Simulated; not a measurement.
## Th$_{3}$B$_{2}$C$_{3}$: relax at fixed volume, r2SCAN + rVV10 (computed with an electronic-structure code, plane waves, PAW)

Launched as:

```bash
dft run input.yaml --threads 8 --pin off --max-ram 12288MiB --backend cpu --events-out ev --progress --plain --runs-dir out
```

The input:

```yaml
crystal:
  lattice:
    - [3.718071301, 0.0, -0.0023522332]
    - [0.0, 3.7842683607, 0.0]
    - [-1.5623890244, 0.0, 9.0921598113]
  atoms:
    - { symbol: B, position: [0.8577150892, 0.0, 0.5598692661] }
    - { symbol: B, position: [0.1422849108, 0.0, 0.4401307339] }
    - { symbol: C, position: [0.5, 0.5, 0.0] }
    - { symbol: C, position: [0.88351358, 0.0, 0.7240928243] }
    - { symbol: C, position: [0.11648642, 0.0, 0.2759071757] }
    - { symbol: Th, position: [0.0, 0.0, 0.0] }
    - { symbol: Th, position: [0.3784525078, 0.5, 0.6985137395] }
    - { symbol: Th, position: [0.6215474922, 0.5, 0.3014862605] }
basis:
  ecutwfc: 500
  ecutrho_ratio: 4
kpoints:
  mp_grid: { grid: [6, 6, 4] }
hamiltonian:
  xc: r2scan
  dispersion: rvv10
scf:
  occupations: { method: gaussian, width: 0.05 }
output:
  forces: true
  stress: true
  eigenvalues: true
relax:
  f_tol: 0.01
  max_steps: 40
  cell: { stress_tol: 0.1, fix: [volume] }
```

Q: What does this run give?

A: gap on the mesh zero (metallic on this mesh); pressure 0.5 GPa; final cell a = 3.716 Å, b = 3.786 Å, c = 9.227 Å, α = 90.00°, β = 99.80°, γ = 90.00°.

Output (shortened):

```
Engine: dft, aarch64-unknown-linux-gnu
Crystal: 8 atoms, lattice volume = 127.914 Å³
Basis set: ecut = 500 eV, 3247 PW (Γ), exchange–correlation on 120×120×288 points (64 copies of the dense FFT grid, shifted against one another)
Bands: 35, of which v1, the nominal top of the filled ones, is band 27 counted from 1 (26 counted from 0)
Symmetry: 4 space group operations
Space group: P2/m (ITA 10), of the structure as read, at distance tolerance 5.0e-5 Å
k-points: 56 of 144
rVV10 density: all electrons in the spheres
Initial wavefunctions: pseudopotential atomic-orbital guess
Functional: x = r2scan, c = r2scan + rvv10(b = 11.95, C = 0.0093); τ floored in thin density (d = 2e-4 eV/Å³)
[…]
        0.473152       0.000000      -0.000536
        0.000000       0.472963      -0.000000
       -0.000536      -0.000000       0.491390
  P = ⅓ Tr σ = 0.4792 GPa (4.792 kbar)
--- Relaxed structure (6 steps of the walk, 4 accepted, 1 SCFs on fresh bases) ---
  F+E_penalty+E_count = -40795.09672851 eV   max|allowed force component| = 3.061e-3 eV/Å   (the final SCF, on the basis selected at the relaxed cell)
  cell:  # Å, volume = 127.9144 Å³
    - [3.716056620065248, -1.7233382086942651e-19, -0.003128355951630304]
    - [-1.7532696361960501e-19, 3.785785419496338, 1.1872720323293795e-19]
    - [-1.563439334009439, 3.5764261420743037e-19, 9.093771341510587]
  atoms:
    - { symbol: B, position: [0.856718776797549, -1.1000787548323292e-19, 0.5596628037112727] }
    - { symbol: B, position: [0.1432812232024509, 1.1000787548323287e-19, 0.4403371962887274] }
    - { symbol: C, position: [0.5, 0.5000000000000001, -2.710505431213761e-20] }
    - { symbol: C, position: [0.8829662476690427, -1.481199241912439e-20, 0.7240649183105464] }
    - { symbol: C, position: [0.1170337523309574, 1.4811992419124384e-20, 0.2759350816894539] }
    - { symbol: Th, position: [1.5962935885622742e-20, 6.361632424077691e-36, 1.122059458538335e-21] }
    - { symbol: Th, position: [0.3779645459423111, 0.5000000000000001, 0.6981988194988045] }
    - { symbol: Th, position: [0.6220354540576891, 0.5000000000000001, 0.30180118050119564] }
```

Time: 55 s on 8 threads of Arm Neoverse V1 (shared host), peak memory 1.1 GiB.

Caveats: spin–orbit coupling is left out; the cell typed comes from this study's own search for zero pressure; the search started from a cell relaxed in this study with PBE, without a dispersion term; the structure was taken from the Materials Project database, whose cells are computed, and wasn't matched to a measured crystal.
